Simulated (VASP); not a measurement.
# BaF2 (Fm-3m) in VASP: notebook

Runs on BaF2. Level: HSE06. Tasks: single point, relaxation of the atoms.

Everything below comes from runs of VASP 6.6.1. Logs are shortened: lines on timing, memory, paths and dates and some standing lists are left out, and cuts for length are marked.

## 1. The cell of the first run

It takes space group Fm-3m (No. 225, cubic). Conventional cell: a = 6.138 Å, b = 6.138 Å, c = 6.138 Å, α = 90.00°, β = 90.00°, γ = 90.00°. Within 3.5 Å of Ba (site symmetry m-3m) lie 8 F at 2.66 Å. Within 3.5 Å of F (site symmetry -43m) lie 4 Ba at 2.66 Å and 6 F at 3.07 Å.

## 2. Single point, HSE06

Input file POSCAR:

```
BaF2
1.0
    0.0000000000      3.0689858200      3.0689858200
    3.0689858200      0.0000000000      3.0689858200
    3.0689858200      3.0689858200      0.0000000000
Ba F
1 2
Direct
    0.0000000000      0.0000000000      0.0000000000
    0.2500000000      0.2500000000      0.2500000000
    0.7500000000      0.7500000000      0.7500000000
```

Input file INCAR.step1:

```
ALGO = Normal
EDIFF = 1E-5
ENCUT = 520
GGA = PE
ISIF = 2
ISMEAR = 0
LASPH = True
LCHARG = False
LREAL = False
LUSENCCL = False
LWAVE = True
NBANDS = 19
NELM = 100
PREC = Accurate
SIGMA = 0.01
```

Input file INCAR.step2:

```
ALGO = Normal
EDIFF = 1E-6
ENCUT = 520
GGA = PE
HFSCREEN = 0.2079
ISIF = 2
ISMEAR = 0
ISTART = 1
LASPH = True
LCHARG = False
LHFCALC = True
LREAL = False
LUSENCCL = False
LWAVE = False
NBANDS = 19
NELM = 100
PREC = Accurate
PRECFOCK = Normal
SIGMA = 0.01
```

Input file KPOINTS:

```
Automatic mesh
0
Gamma
  2 3 3
  0.25 0.25 0.25
```

Potentials or basis: VASP PAW PBE potentials, release 64 (Ba_sv, F).

On the command line:

```
cat potpaw_PBE.64/Ba_sv/POTCAR potpaw_PBE.64/F/POTCAR > POTCAR
cp INCAR.step1 INCAR
mpirun -np 1 vasp_std > vasp.out
cp INCAR.step2 INCAR
mpirun -np 1 vasp_std > vasp.out
```

OUTCAR:

```text
EDIFF = 1E-6
   ENCUT = 520
   GGA = PE
   HFSCREEN = 0.2079
   ISIF = 2
   ISMEAR = 0
   ISTART = 1
   LASPH = True
   LHFCALC = True
   LREAL = False
   NELM = 100
   PREC = Accurate
   PRECFOCK = Normal

 ion  position               nearest neighbor table
   1  0.000  0.000  0.000-   3 2.66   3 2.66   3 2.66   2 2.66   3 2.66   2 2.66   2 2.66   2 2.66

   2  0.250  0.250  0.250-   1 2.66   1 2.66   1 2.66   1 2.66
   3  0.750  0.750  0.750-   1 2.66   1 2.66   1 2.66   1 2.66

  LATTYP: Found a face centered cubic cell.
 ALAT       =     6.1379716400

  Lattice vectors:

 A1 = (   0.0000000000,   3.0689858200,   3.0689858200)
 A2 = (   3.0689858200,   0.0000000000,   3.0689858200)
 A3 = (   3.0689858200,   3.0689858200,   0.0000000000)

Analysis of symmetry for initial positions (statically):
=====================================================================
 Subroutine PRICEL returns:
 Original cell was already a primitive cell.

 Routine SETGRP: Setting up the symmetry group for a
 face centered cubic supercell.

 Subroutine GETGRP returns: Found 48 space group operations
 (whereof 48 operations were pure point group operations)
 out of a pool of 48 trial point group operations.

The static configuration has the point symmetry O_h .

Analysis of symmetry for dynamics (positions and initial velocities):
=====================================================================
 Subroutine PRICEL returns:
 Original cell was already a primitive cell.

 Routine SETGRP: Setting up the symmetry group for a
 face centered cubic supercell.

 Subroutine GETGRP returns: Found 48 space group operations
 (whereof 48 operations were pure point group operations)
 out of a pool of 48 trial point group operations.

The dynamic configuration has the point symmetry O_h .

 Subroutine INISYM returns: Found 48 space group operations
 (whereof 48 operations are pure point group operations),
 and found     1 'primitive' translations

----------------------------------------------------------------------------------------

                                     Primitive cell

  volume of cell :      57.8116

  direct lattice vectors                    reciprocal lattice vectors
     0.000000000  3.068985820  3.068985820    -0.162920271  0.162920271  0.162920271
     3.068985820  0.000000000  3.068985820     0.162920271 -0.162920271  0.162920271
     3.068985820  3.068985820  0.000000000     0.162920271  0.162920271 -0.162920271

  length of vectors
     4.340201369  4.340201369  4.340201369     0.282186186  0.282186186  0.282186186

  position of ions in fractional coordinates (direct lattice)
     0.000000000  0.000000000  0.000000000
     0.250000000  0.250000000  0.250000000
     0.750000000  0.750000000  0.750000000

  ion indices of the primitive-cell ions
   primitive index   ion index
                 1           1
                 2           2
                 3           3

----------------------------------------------------------------------------------------

 KPOINTS: Automatic mesh

Automatic generation of k-mesh.
 Grid dimensions read from file:
 generate k-points for:    2    3    3

 Generating k-lattice:

  Cartesian coordinates                     Fractional coordinates (reciprocal lattice)
    -0.081460135  0.081460135  0.081460135     0.500000000  0.000000000  0.000000000
     0.054306757 -0.054306757  0.054306757     0.000000000  0.333333333  0.000000000
     0.054306757  0.054306757 -0.054306757     0.000000000  0.000000000  0.333333333

  Length of vectors
     0.141093093  0.094062062  0.094062062

  Shift w.r.t. Gamma in fractional coordinates (k-lattice)
     0.250000000  0.250000000  0.250000000

 -----------------------------------------------------------------------------
|                                                                             |
|           W    W    AA    RRRRR   N    N  II  N    N   GGGG   !!!           |
|           W    W   A  A   R    R  NN   N  II  NN   N  G    G  !!!           |
|           W    W  A    A  R    R  N N  N  II  N N  N  G       !!!           |
|           W WW W  AAAAAA  RRRRR   N  N N  II  N  N N  G  GGG   !            |
|           WW  WW  A    A  R   R   N   NN  II  N   NN  G    G                |
|           W    W  A    A  R    R  N    N  II  N    N   GGGG   !!!           |
|                                                                             |
|     Your reciprocal lattice and k-lattice belong to different lattice       |
|     classes:                                                                |
|                                                                             |
|        The reciprocal lattice is body-centered cubic,                       |
|        whereas your k-lattice is base-centered monoclinic.                  |
|                                                                             |
|     Results are often still useful ...                                      |
|                                                                             |
 -----------------------------------------------------------------------------

 WARNING: IBZKPT: internal override: KBLOWUP is changed to .FALSE.
      ... skipping the blow-up phase ...

 Subroutine IBZKPT returns following result:
 ===========================================

 Found     12 irreducible k-points:

 Following reciprocal coordinates:
            Coordinates               Weight
  0.125000  0.083333  0.083333      1.000000
 -0.375000  0.083333  0.083333      1.000000
  0.125000  0.416667  0.083333      2.000000
 -0.375000  0.416667  0.083333      2.000000
  0.125000 -0.250000  0.083333      2.000000
 -0.375000 -0.250000  0.083333      2.000000
  0.125000  0.416667  0.416667      1.000000
 -0.375000  0.416667  0.416667      1.000000
  0.125000 -0.250000  0.416667      2.000000
 -0.375000 -0.250000  0.416667      2.000000
  0.125000 -0.250000 -0.250000      1.000000
 -0.375000 -0.250000 -0.250000      1.000000
   k-points           NKPTS =     12   k-points in BZ     NKDIM =     18   number of bands    NBANDS=     19
   number of dos      NEDOS =    301   number of ions     NIONS =      3
   total plane-waves  NPLWV =  32768
   dimension x,y,z NGX =    32 NGY =   32 NGZ =   32
   dimension x,y,z NGXF=    64 NGYF=   64 NGZF=   64
   ions per type =               1   2
   NGX,Y,Z   is equivalent  to a cutoff of  12.26, 12.26, 12.26 a.u.
   NGXF,Y,Z  is equivalent  to a cutoff of  24.51, 24.51, 24.51 a.u.
 SYSTEM =  unknown system
   PREC   = accura    normal or accurate (medium, high low for compatibility)
   ISTART =      1    job   : 0-new  1-cont  2-samecut
   ICHARG =      0    charge: 1-file 2-atom 10-const
   ISPIN  =      1    spin polarized calculation?
   LNONCOLLINEAR =      F non collinear calculations
   LSORBIT =      F    spin-orbit coupling
   LASPH  =      T    aspherical Exc in radial PAW
   ENCUT  =  520.0 eV  38.22 Ry    6.18 a.u.   8.07  8.07  8.07*2*pi/ulx,y,z
   NELM   =    100;   NELMIN=  2; NELMDL=  0     # of ELM steps
   EDIFF  = 0.1E-05   stopping-criterion for ELM
   LREAL  =      F    real-space projection
   EDIFFG = 0.1E-04   stopping-criterion for IOM
   NSW    =      0    number of steps for IOM
   IBRION =     -1    ionic relax: 0-MD 1-quasi-New 2-CG
   NFREE  =      0    steps in history (QN), initial steepest desc. (CG)
   ISIF   =      2    stress and relaxation
   ISYM   =      3    0-nonsym 1-usesym 2-fastsym
   POTIM  = 0.5000    time-step for ionic-motion
   TEBEG  =    0.0;   TEEND  =   0.0 temperature during run
   PSTRESS=    0.0 pullay stress
   NELECT =      24.0000    total number of electrons
   NUPDOWN=      -1.0000    fix difference up-down
   EMIN   =  10.00;   EMAX   =-10.00  energy-range for DOS
   EFERMI =   0.00;   METHOD = LEGACY
   ISMEAR =     0;   SIGMA  =   0.01  broadening in eV -4-tet -1-fermi 0-gaus
   EFERMI_NEDOS =   21; number of points for ismear=-14 and -15
   IALGO  =     38    algorithm
   IMIX   =      1    mixing-type and parameters
     AMIX     =   0.40;   BMIX     =  1.00
     AMIX_MAG =   1.60;   BMIX_MAG =  1.00
  volume/ion in A,a.u.               =      19.27       130.04
  Fermi-wavevector in a.u.,A,eV,Ry     =   1.221257  2.307841 20.292660  1.491468
  Thomas-Fermi vector in A             =   2.356446
   LORBIT       =      0    0 simple, 1 ext, 2 COOP (PROOUT), +10 PAW based schemes
   GGA     = PE    functional components
   LHFCALC =     T    Hartree Fock is set to
   PRECFOCK=normal    Normal, Fast or Accurate (Low or Medium for compatibility)
   ENCUT4O =  -1.0   cutoff for four orbital integrals eV
   NKREDX  =     1    reduce k-point grid by
   NKREDY  =     1    reduce k-point grid by
   NKREDZ  =     1    reduce k-point grid by
   AEXX    =    0.2500 exact exchange contribution
   HFSCREEN=    0.2079 screening length (either q_TF or 0.3 A-1)
   HFSCREENC=   0.2079 screening length for correlation (either q_TF or 0.3 A-1)
   ENCUTFOCK=  -1.0 apply spherical cutoff to Coloumb kernel
   IVDW    =     0    specifies the selected vdW correction
   LEPSILON=     F    determine dielectric tensor
   LRPA    =     F    only Hartree local field effects (RPA)
 non-spin polarized calculation
 Gauss-broadening in eV      SIGMA  =   0.01
  energy-cutoff  :      520.00
  volume of cell :       57.81
 maximum number of plane-waves:      1567
  NGX = 28; NGY = 28; NGZ = 28

 number of electron      23.9999988 magnetization

 Free energy of the ion-electron system (eV)
  ---------------------------------------------------
  ext. energy  EPLUGINS =         0.00000000
  ---------------------------------------------------
  free energy    TOTEN  =       -20.36351567 eV

  energy without entropy =      -20.36351567  energy(sigma->0) =      -20.36351567

 E-fermi :  -3.4783     XC(G=0):  -7.2953

 val. band max:       -3.5425741869   @ k =  -0.3750  -0.2500  -0.2500
 cond. band min:       5.5896326224   @ k =   0.1250   0.0833   0.0833
 fundamental gap:      9.1322068093
 Fermi energy:        -3.4782651301

 k-point     1 :       0.1250    0.0833    0.0833
  band No.  band energies     occupation
      1     -27.4877      2.00000
      2     -24.0999      2.00000
      3     -23.9047      2.00000
      4     -11.1849      2.00000
      5     -11.1649      2.00000
      6     -11.1608      2.00000
[... 11 lines left out ...]
     18      10.4383      0.00000
     19      13.7952      0.00000
[... 225 lines left out ...]
      3     -24.1133      2.00000
      4     -11.3465      2.00000
      5     -11.2914      2.00000
      6     -11.2760      2.00000
[... 11 lines left out ...]
     18      10.7276      0.00000
     19      12.7025      0.00000

------------------------ aborting loop because EDIFF is reached ----------------------------------------

  FORCE on cell =-STRESS in cart. coord.  units (eV):
  Direction    XX          YY          ZZ          XY          YZ          ZX
  --------------------------------------------------------------------------------------
  -------------------------------------------------------------------------------------
  Total        1.1431604      1.1431604      1.1431604     -0.0000000      0.0000000     -0.0000000
  in kB       31.6813091     31.6813091     31.6813091     -0.0000000      0.0000000     -0.0000000
  external PRESSURE =      31.6813091 kB  Pullay stress =       0.0000000 kB

 VOLUME and BASIS-vectors are now :
 -----------------------------------------------------------------------------
  energy-cutoff  :      520.00
  volume of cell :       57.81
      direct lattice vectors                 reciprocal lattice vectors
     0.000000000  3.068985820  3.068985820    -0.162920271  0.162920271  0.162920271
     3.068985820  0.000000000  3.068985820     0.162920271 -0.162920271  0.162920271
     3.068985820  3.068985820  0.000000000     0.162920271  0.162920271 -0.162920271

 POSITION                                       TOTAL-FORCE (eV/Angst)
 -----------------------------------------------------------------------------------
      0.00000      0.00000      0.00000         0.000000     -0.000000     -0.000000
      1.53449      1.53449      1.53449        -0.000000     -0.000000     -0.000000
      4.60348      4.60348      4.60348         0.000000      0.000000      0.000000
 -----------------------------------------------------------------------------------
    total drift:                               -0.000000     -0.000000     -0.000000

  FREE ENERGIE OF THE ION-ELECTRON SYSTEM (eV)
  ---------------------------------------------------
  free  energy   TOTEN  =       -20.3635156650 eV

  energy  without entropy=      -20.3635156650  energy(sigma->0) =      -20.36351567
```

Wall time 5.8 min (1 × NVIDIA H100 80GB with 1 thread of AMD EPYC 7R13 (Zen 3), shared host); peak memory 1.3 GiB.

Results:

```yaml
Free_energy: -20.3635 eV
Pressure: 3.2 GPa
Band_gap_on_the_k_mesh: 9.13 eV (least direct gap 9.19 eV)
```

Caveat: the k points lie up to 0.89 Å⁻¹ apart; the PAW data sets were made with another functional, which shifts forces and pressure a little; spin-orbit coupling is left out, which moves the levels of the heavy elements; a shifted mesh leaves out Γ, where band edges can lie.

## 3. Single point, HSE06

POSCAR is that of step 2.

Input file INCAR.step1:

```
SYSTEM = BaF2
ALGO     = Normal         ! electronic algorithm
EDIFF    = 1E-5           ! SCF threshold, eV
ENCUT    = 520            ! plane-wave cutoff, eV
GGA      = PE             ! functional
ISIF     = 2              ! what is computed and relaxed
ISMEAR   = 0              ! smearing method
ISYM     = 0            
LASPH    = .True.         ! aspherical terms in the spheres
LCHARG   = .False.        ! write CHGCAR
LREAL    = .False.        ! projectors in reciprocal space
LUSENCCL = .False.      
LWAVE    = .True.         ! write WAVECAR
NBANDS   = 19             ! bands
NELM     = 100            ! most SCF steps
PREC     = Accurate       ! precision mode
SIGMA    = 0.01           ! smearing width, eV
```

Input file INCAR.step2:

```
SYSTEM = BaF2
ALGO     = Normal         ! electronic algorithm
EDIFF    = 1E-6           ! SCF threshold, eV
ENCUT    = 520            ! plane-wave cutoff, eV
GGA      = PE             ! functional
HFSCREEN = 0.2079         ! screening, 1/A
ISIF     = 2              ! what is computed and relaxed
ISMEAR   = 0              ! smearing method
ISTART   = 1            
ISYM     = 0            
LASPH    = .True.         ! aspherical terms in the spheres
LCHARG   = .False.        ! write CHGCAR
LHFCALC  = .True.         ! exact exchange
LREAL    = .False.        ! projectors in reciprocal space
LUSENCCL = .False.      
LWAVE    = .False.        ! write WAVECAR
NBANDS   = 19             ! bands
NELM     = 100            ! most SCF steps
PREC     = Accurate       ! precision mode
PRECFOCK = Normal       
SIGMA    = 0.01           ! smearing width, eV
```

Input file KPOINTS:

```
k-points
0
Gamma
  2 3 3
  0 0 0
```

Potentials or basis: VASP PAW PBE potentials, release 64 (Ba_sv, F).

On the command line:

```
cat potpaw_PBE.64/Ba_sv/POTCAR potpaw_PBE.64/F/POTCAR > POTCAR
cp INCAR.step1 INCAR
mpirun -np 1 vasp_std > vasp.out
cp INCAR.step2 INCAR
mpirun -np 1 vasp_std > vasp.out
```

Run time: 4.9 min. Hardware: 1 × NVIDIA H100 80GB with 1 thread of AMD EPYC 7R13 (Zen 3), shared host; peak memory 1.3 GiB.

Results (log left out):

```
Free energy            : -20.3548 eV
Pressure               : 3.3 GPa
Band gap on the k mesh : 8.86 eV (least direct gap 8.94 eV)
```

Levels at points of the mesh, in eV from the valence-band top:
```csv
k point,band 10,band 11,band 12,band 13,band 14,band 15
"(0.00, 0.00, 0.00)",-0.08,-0.07,-0.07,8.86,11.44,11.44
"(0.50, 0.00, 0.00)",-0.33,-0.13,-0.13,11.43,11.43,11.45
```

Caveat: the k points lie up to 0.89 Å⁻¹ apart; the PAW data sets were made with another functional, which shifts forces and pressure a little; spin-orbit coupling is left out, which moves the levels of the heavy elements; an odd mesh through Γ misses points on the zone boundary, where band edges can lie.

(Part 1 of 2 ends here.)
